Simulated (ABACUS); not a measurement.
# CuO (Tenorite) (Cc) in ABACUS: reference runs

Reference runs on CuO (Tenorite): the cell as given and a disturbed copy.

All numbers are computed with ABACUS 3.10.1; they aren't measurements. Logs are shortened: lines on timing, memory, paths and dates and some standing lists are left out, and cuts for length are marked.

**1. The structure**

It takes space group Cc (No. 9, monoclinic). Conventional cell: a = 4.689 Å, b = 3.427 Å, c = 5.132 Å, α = 90.00°, β = 99.65°, γ = 90.00°. Around Cu (site symmetry 1) lie 4 O at 1.91 to 2.02 Å. Around O (site symmetry 1) lie 4 Cu at 1.91 to 2.02 Å.

**2. Single point, PBEsol**

Input file INPUT:

```
INPUT_PARAMETERS
suffix              CuO
calculation         scf
basis_type          pw
pseudo_dir          ./
symmetry            1
dft_functional      pbesol
ecutwfc             92
pseudo_rcut         7
nspin               1
nbands              30
ks_solver           dav
smearing_method     fd
smearing_sigma      0.00367493
scf_thr             1e-08
scf_nmax            100
mixing_type         broyden
mixing_beta         0.7
cal_force           1
cal_stress          1
out_chg             1
out_pot             2
out_elf             1
```

Input file STRU:

```
ATOMIC_SPECIES
Cu 63.5460 Cu.upf
O 15.9990 O.upf

LATTICE_CONSTANT
1.8897261246

LATTICE_VECTORS
2.3446500000 -1.7134000000 0.0000000000
2.3446500000 1.7134000000 0.0000000000
-0.8605543552 0.0000000000 5.0594363927

ATOMIC_POSITIONS
Direct

Cu
0.0
2
0.4968000000 0.0032000000 0.5000000000 1 1 1
0.0032000000 0.4968000000 0.0000000000 1 1 1

O
0.0
2
0.4056000000 0.5714000000 0.7537000000 1 1 1
0.5714000000 0.4056000000 0.2537000000 1 1 1
```

Input file KPT:

```
K_POINTS
0
Gamma
10 10 5 0 0 0
```

Potentials or basis: PseudoDojo NC SR 0.4.1 PBEsol standard, plane waves.

Run with:

```console
$ OMP_NUM_THREADS=1 mpirun -np 4 abacus > log
```

running log:

```text
ABACUS v3.10.1

               Atomic-orbital Based Ab-initio Computation at UStc

 ------------------------------------------------------------------------------------

 READING GENERAL INFORMATION
                           global_out_dir = OUT.CuO/
                           global_in_card = INPUT
                               pseudo_dir = ./
                              orbital_dir =
                                    DSIZE = 4
                                    GSIZE = 1

 READING UNITCELL INFORMATION
                                    ntype = 2
                  lattice constant (Bohr) = 1.88973
              lattice constant (Angstrom) = 1

 READING ATOM TYPE 1
                               atom label = Cu
                      L=0, number of zeta = 1
                      L=1, number of zeta = 1
                      L=2, number of zeta = 1
             number of atom for this type = 2

 READING ATOM TYPE 2
                               atom label = O
                      L=0, number of zeta = 1
                      L=1, number of zeta = 1
                      L=2, number of zeta = 1
             number of atom for this type = 2

                        TOTAL ATOM NUMBER = 4
DIRECT COORDINATES
    atom                   x                   y                   z     mag                  vx                  vy                  vz
taud_Cu1            0.4968000000        0.0032000000        0.5000000000  0.0000        0.0000000000        0.0000000000        0.0000000000
taud_Cu2            0.0032000000        0.4968000000        0.0000000000  0.0000        0.0000000000        0.0000000000        0.0000000000
taud_O1            0.4056000000        0.5714000000        0.7537000000  0.0000        0.0000000000        0.0000000000        0.0000000000
taud_O2            0.5714000000        0.4056000000        0.2537000000  0.0000        0.0000000000        0.0000000000        0.0000000000

                          Volume (Bohr^3) = 274.325
                             Volume (A^3) = 40.6507

 Lattice vectors: (Cartesian coordinate: in unit of a_0)
             +2.34465             -1.7134                  +0
             +2.34465             +1.7134                  +0
            -0.860554                  +0            +5.05944
 Reciprocal vectors: (Cartesian coordinate: in unit of 2 pi/a_0)
            +0.213251           -0.291817          +0.0362717
            +0.213251           +0.291817          +0.0362717
                   -0                  -0            +0.19765
 The esolver type has been set to : ksdft_pw

                PAO radial cut off (Bohr) = 7

 Read in pseudopotential file is Cu.upf
                     pseudopotential type = NC
          exchange-correlation functional = PBESOL
                 nonlocal core correction = 1
                        valence electrons = 19
                                     lmax = 2
[... 199 lines left out ...]
 projector 2 L=0
 projector 3 L=1
 projector 4 L=1
 projector 5 L=2
      TOTAL NUMBER OF NONLOCAL PROJECTORS = 62

 Init Non-Local PseudoPotential table :
 Init Non-Local-Pseudopotential done.

                                     npwx = 1034

 Make real space PAO into reciprocal space.
       max mesh points in Pseudopotential = 701
     dq(describe PAO in reciprocal space) = 0.01
                                    max q = 1155

 number of pseudo atomic orbitals for Cu is 4
WARNING: norm of atomic wavefunction # 3 of atomic type Cu is 0.999944, renormalized
WARNING: norm of atomic wavefunction # 4 of atomic type Cu is 0.996041, renormalized

 number of pseudo atomic orbitals for O is 2
WARNING: norm of atomic wavefunction # 2 of atomic type O is 0.999978, renormalized

 -------------------------------------------
 SELF-CONSISTENT
 -------------------------------------------
                                 init_chg = atomic

 PW ALGORITHM --------------- ION=   1  ELEC=   1--------------------------------

 Density error is 2.02675044379
                          Error Threshold = 0.01
----------------------------------------------------------
     Energy           Rydberg                 eV
----------------------------------------------------------
 E_KohnSham     -822.4726233655      -11190.3141267787
 E_Harris       -849.1300908117      -11553.0075782966
 E_Fermi        1.0427861819         14.1878338694
----------------------------------------------------------
[... 87 lines left out ...]
 Density error is 6.60913065652e-09
                          Error Threshold = 1.50810920792e-10
----------------------------------------------------------
     Energy           Rydberg                 eV
----------------------------------------------------------
 E_KohnSham     -823.6100650184      -11205.7898144008
 E_KS(sigma->0) -823.6093500660      -11205.7800869748
 E_Harris       -823.6082319077      -11205.7648736505
 E_band         -61.9281791532       -842.5761032484
 E_one_elec     -488.8796336532      -6651.5486538358
 E_Hartree      270.6045015900       3681.7631260743
 E_xc           -108.7151157334      -1479.1450327032
 E_Ewald        -496.6183873172      -6756.8397990842
 E_entropy(-TS) -0.0014299047        -0.0194548520
 E_descf        0.0000000000         0.0000000000
 E_exx          0.0000000000         0.0000000000
 E_Fermi        0.9099423375         12.3804006418
----------------------------------------------------------

 charge density convergence is achieved
 final etot is -11205.789814 eV
 EFERMI = 12.380400642 eV
The vacuum level is 10.506549486 eV

 STATE ENERGY(eV) AND OCCUPATIONS    NSPIN == 1
 1/141 kpoint (Cartesian) = 0.0000 0.0000 0.0000 (1023 pws)
       1       -99.8356     0.00400000
       2       -99.8349     0.00400000
       3       -57.5635     0.00400000
       4       -57.5634     0.00400000
       5       -57.5289     0.00400000
       6       -57.5200     0.00400000
[... 182 lines left out ...]
      29        19.2059    4.14824e-62
      30        23.3111        0.00000

[... levels at 135 further k points ...]

------------------------------------------------------------------------------------------
 TOTAL-FORCE (eV/Angstrom)
------------------------------------------------------------------------------------------
                       Cu1        -0.5994217384        -0.3209732958         0.2281628378
                       Cu2        -0.5994217384         0.3209732958         0.2281628378
                        O1         0.5994217384        -0.4172882704        -0.2281628378
                        O2         0.5994217384         0.4172882704        -0.2281628378
------------------------------------------------------------------------------------------

----------------------------------------------------------------
 TOTAL-STRESS (KBAR)
----------------------------------------------------------------
       -35.7384503357         0.0000000000       -10.0934417753
        -0.0000000000        -5.4726461473         0.0000000000
       -10.0934417753         0.0000000000       -47.5173085555
----------------------------------------------------------------
 TOTAL-PRESSURE: -29.576135 KBAR

 --------------------------------------------
 !FINAL_ETOT_IS -11205.7898144008158852 eV
 --------------------------------------------
```

It took 61 s on 4 MPI ranks of Intel Xeon 6975P-C (Granite Rapids), shared host; peak memory 0.52 GiB.

What came out:

* Free energy: -11205.7898 eV
* Pressure: -3.0 GPa
* Largest force: 0.765 eV/Å
* Band gap on the k mesh: none (metal or under the smearing width)

Forces on the atoms (eV/Å):
```
Cu  -0.599 -0.321  0.228
Cu  -0.599  0.321  0.228
O    0.599 -0.417 -0.228
O    0.599  0.417 -0.228
```

Stress tensor (GPa, compression positive):
```
-3.57  0.00 -1.01
 0.00 -0.55  0.00
-1.01  0.00 -4.75
```

Levels at points of the mesh, in eV from the Fermi level:
| k point | band 22 | band 23 | band 24 | band 25 | band 26 | band 27 | band 28 |
| --- | --- | --- | --- | --- | --- | --- | --- |
| (0.00, 0.00, 0.00) | -2.12 | -2.04 | -1.56 | 0.22 | 0.92 | 1.62 | 5.86 |
| (0.50, 0.00, 0.00) | -1.50 | -1.43 | -1.30 | -0.05 | 0.28 | 4.73 | 6.14 |
| (0.50, 0.50, 0.00) | -2.02 | -1.65 | -1.11 | -0.58 | 1.06 | 3.20 | 6.88 |

Caveat: the run has no spin polarisation; semilocal functionals often make such compounds metallic where correlation or magnetic order opens a gap, which also shifts bond lengths. With open d or f shells a metallic result of PBEsol can be an artefact of self-interaction; +U or a hybrid may open a gap.

**3. Single point, PBEsol (atoms moved at random, drawn with an rms of 0.05 Å)**

INPUT, as its differences from that of step 2:

```diff
@@ -20,4 +20,2 @@
 cal_stress          1
-out_chg             1
-out_pot             2
-out_elf             1
+kpar                4
```

Input file STRU:

```
ATOMIC_SPECIES
Cu 63.5460 Cu.upf
O 15.9990 O.upf

LATTICE_CONSTANT
1.8897261246

LATTICE_VECTORS
2.3446500000 -1.7134000000 0.0000000000
2.3446500000 1.7134000000 0.0000000000
-0.8605543552 0.0000000000 5.0594363927

ATOMIC_POSITIONS
Direct

Cu
0.0
2
0.5057020000 -0.0099960000 0.4952360000 1 1 1
0.0115430000 0.5010150000 -0.0027230000 1 1 1

O
0.0
2
0.4001180000 0.5775250000 0.7609880000 1 1 1
0.5763470000 0.4140770000 0.2581400000 1 1 1
```

KPT is that of step 2.

Potentials or basis: PseudoDojo NC SR 0.4.1 PBEsol standard, plane waves.

Run with:

```console
$ OMP_NUM_THREADS=1 mpirun -np 4 abacus > log
```

running log:

```text
ABACUS v3.10.1

               Atomic-orbital Based Ab-initio Computation at UStc

 ------------------------------------------------------------------------------------

 READING GENERAL INFORMATION
                           global_out_dir = OUT.CuO/
                           global_in_card = INPUT
                               pseudo_dir = ./
                              orbital_dir =
                                    DSIZE = 4
                                    GSIZE = 1

 READING UNITCELL INFORMATION
                                    ntype = 2
                  lattice constant (Bohr) = 1.88973
              lattice constant (Angstrom) = 1

 READING ATOM TYPE 1
                               atom label = Cu
                      L=0, number of zeta = 1
                      L=1, number of zeta = 1
                      L=2, number of zeta = 1
             number of atom for this type = 2

 READING ATOM TYPE 2
                               atom label = O
                      L=0, number of zeta = 1
                      L=1, number of zeta = 1
                      L=2, number of zeta = 1
             number of atom for this type = 2

                        TOTAL ATOM NUMBER = 4
DIRECT COORDINATES
    atom                   x                   y                   z     mag                  vx                  vy                  vz
taud_Cu1            0.5057020000        0.9900040000        0.4952360000  0.0000        0.0000000000        0.0000000000        0.0000000000
taud_Cu2            0.0115430000        0.5010150000        0.9972770000  0.0000        0.0000000000        0.0000000000        0.0000000000
taud_O1            0.4001180000        0.5775250000        0.7609880000  0.0000        0.0000000000        0.0000000000        0.0000000000
taud_O2            0.5763470000        0.4140770000        0.2581400000  0.0000        0.0000000000        0.0000000000        0.0000000000

                          Volume (Bohr^3) = 274.325
                             Volume (A^3) = 40.6507

 Lattice vectors: (Cartesian coordinate: in unit of a_0)
             +2.34465             -1.7134                  +0
             +2.34465             +1.7134                  +0
            -0.860554                  +0            +5.05944
 Reciprocal vectors: (Cartesian coordinate: in unit of 2 pi/a_0)
            +0.213251           -0.291817          +0.0362717
[... 225 lines left out ...]
 PW ALGORITHM --------------- ION=   1  ELEC=   1--------------------------------

 Density error is 2.03493433703
                          Error Threshold = 0.01
----------------------------------------------------------
     Energy           Rydberg                 eV
----------------------------------------------------------
 E_KohnSham     -822.4624934745      -11190.1763025404
 E_Harris       -849.0941547062      -11552.5186424984
 E_Fermi        1.0422667666         14.1807668623
----------------------------------------------------------
[... 111 lines left out ...]
 Density error is 1.52777560756e-09
                          Error Threshold = 2.1502907485e-10
----------------------------------------------------------
     Energy           Rydberg                 eV
----------------------------------------------------------
 E_KohnSham     -823.6044973936      -11205.7140629786
 E_KS(sigma->0) -823.6037946972      -11205.7045023048
 E_Harris       -823.6037272329      -11205.7035844053
 E_band         -61.9525045470       -842.9070672101
 E_one_elec     -489.1793707276      -6655.6267859495
 E_Hartree      270.7453047291       3683.6788510618
 E_xc           -108.7207390168      -1479.2215413987
 E_Ewald        -496.4482869857      -6754.5254653445
 E_entropy(-TS) -0.0014053926        -0.0191213478
 E_descf        0.0000000000         0.0000000000
 E_exx          0.0000000000         0.0000000000
 E_Fermi        0.9093087495         12.3717802343
----------------------------------------------------------

 charge density convergence is achieved
 final etot is -11205.714063 eV
 EFERMI = 12.371780234 eV

 STATE ENERGY(eV) AND OCCUPATIONS    NSPIN == 1
 1/63 kpoint (Cartesian) = 0.0000 0.0000 0.0000 (4091 pws)
       1       -99.8861     0.00400000
       2       -99.7998     0.00400000
       3       -57.6248     0.00400000
       4       -57.5800     0.00400000
       5       -57.5305     0.00400000
       6       -57.4801     0.00400000
[... 182 lines left out ...]
      29        19.2071    1.70467e-62
      30        23.2026        0.00000

[... levels at 57 further k points ...]

------------------------------------------------------------------------------------------
 TOTAL-FORCE (eV/Angstrom)
------------------------------------------------------------------------------------------
                       Cu1        -0.2057176569         0.2281976796         0.8199432587
                       Cu2        -1.0677459386         0.4894698714         0.7710478476
                        O1         0.8646077843        -0.8435607976        -0.9936101885
                        O2         0.4088558111         0.1258932466        -0.5973809178
------------------------------------------------------------------------------------------

----------------------------------------------------------------
 TOTAL-STRESS (KBAR)
----------------------------------------------------------------
       -21.1501784040         0.0209267946       -19.8283167746
         0.0209267947        -3.7605625245         6.6270399841
       -19.8283167746         6.6270399841       -39.0272025188
----------------------------------------------------------------
 TOTAL-PRESSURE: -21.312648 KBAR

 --------------------------------------------
 !FINAL_ETOT_IS -11205.7140629786335921 eV
 --------------------------------------------
```

stdout:

```text
ABACUS v3.10.1

               Atomic-orbital Based Ab-initio Computation at UStc

%%%%%%%%%%%%%%%%%%%%%%%%%%%%%%%%%%%%%%%%%%%%%%%%%%%%%%%%%%%%%%%%%%%%%%%%%%%%%%%%%%%%%%%%%%%%%%%%%%%%%%%%%
 Warning: the number of valence electrons in pseudopotential > 11 for Cu: [Ar] 3d10 4s1
[... 37 lines left out ...]
 TOTAL-STRESS (KBAR)
----------------------------------------------------------------
       -21.1501784040         0.0209267946       -19.8283167746
         0.0209267947        -3.7605625245         6.6270399841
       -19.8283167746         6.6270399841       -39.0272025188
----------------------------------------------------------------
 TOTAL-PRESSURE: -21.312648 KBAR
```

Run time: 2 min. Hardware: 4 MPI ranks of Intel Xeon 6975P-C (Granite Rapids), shared host; peak memory 0.92 GiB.

What came out:

```yaml
Free_energy: -11205.7141 eV
Pressure: -2.1 GPa
Largest_force: 1.564 eV/Å
Band_gap_on_the_k_mesh: none (metal or under the smearing width)
```

Forces on the atoms (eV/Å):
```
Cu  -0.206  0.228  0.820
Cu  -1.068  0.489  0.771
O    0.865 -0.844 -0.994
O    0.409  0.126 -0.597
```

Stress tensor (GPa, compression positive):
```
-2.12  0.00 -1.98
 0.00 -0.38  0.66
-1.98  0.66 -3.90
```

Levels at points of the mesh, in eV from the Fermi level:
| k point | band 22 | band 23 | band 24 | band 25 | band 26 | band 27 | band 28 |
| --- | --- | --- | --- | --- | --- | --- | --- |
| (0.00, 0.00, 0.00) | -2.09 | -1.99 | -1.54 | 0.23 | 0.92 | 1.62 | 5.87 |
| (0.50, 0.00, 0.00) | -1.48 | -1.42 | -1.29 | -0.01 | 0.26 | 4.80 | 6.17 |
| (0.00, 0.50, 0.00) | -1.49 | -1.40 | -1.28 | -0.12 | 0.35 | 4.75 | 6.16 |
| (0.50, 0.50, 0.00) | -2.00 | -1.66 | -1.11 | -0.58 | 1.01 | 3.25 | 6.83 |

Caveat: the run has no spin polarisation; semilocal functionals often make such compounds metallic where correlation or magnetic order opens a gap, which also shifts bond lengths.
